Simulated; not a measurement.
## GeAs under changes of volume

One of the cells (21.107 Å³/atom); the others are scaled copies at fixed shape and fractional positions:

```
As Ge
1.0
    -1.86660    1.86660    3.02904
     1.86660   -1.86660    3.02904
     1.86660    1.86660   -3.02904
As Ge
1 1
Cartesian
  0.0000 0.0000 2.5198
  0.0000 0.0000 6.0463
```

Measurements of this composition are mostly on another form, of space group No. 12.

- Program: an electronic-structure code
- Functional: PBE
- Potentials or basis: built-in PAW
- Cutoff: 420 eV (not typed: the program's choice for these potentials)
- k mesh: 10 × 10 × 10
- Occupations: fermi-dirac, width 0.05 eV
- Spin: no spin polarisation

| volume (Å³/atom) | energy over the lowest point (meV/atom) | pressure (GPa) | largest force (eV/Å) |
| --- | --- | --- | --- |
| 19.841 | 17.01 | 4.7 | 0.137 |
| 20.263 | 6.99 | 2.9 | 0.082 |
| 20.685 | 1.48 | 1.3 | 0.031 |
| 21.107 | 0.00 | -0.1 | 0.018 |
| 21.530 | 2.13 | -1.4 | 0.064 |
| 21.952 | ? | ? | ? |
| 22.374 | 15.74 | -3.6 | 0.147 |

What does the run at 21.952 Å³/atom give?

Energy over the lowest point 7.50 meV/atom; pressure -2.6 GPa; largest force 0.107 eV/Å.

Worked out: A Birch-Murnaghan fit of order 3 (a polynomial in V^(-2/3)) to the other rows has its minimum at 21.06 Å³/atom with B0 = V·E''(V) = 69 GPa and B' = 4.5 at fixed shape and positions, which overstates the stiffness. It gives 7.49 meV/atom at 21.952 Å³/atom, against the run's 7.50, and -dE/dV = -2.6 GPa, against -2.6.

Energies are extrapolated to zero smearing.

Timing: 7 timed runs behind this (PBE single point; inputs of 2 atoms) took 4.7 to 9.4 s of wall time each (median 6.5 s), on one thread of Intel Xeon at 2.3 GHz. Launch command: `dft run input.yaml --threads 1 --pin off --max-ram 3584MiB --backend cpu --events-out ev --progress --plain --runs-dir out`. The hosts were shared with other jobs. The program was a development build.
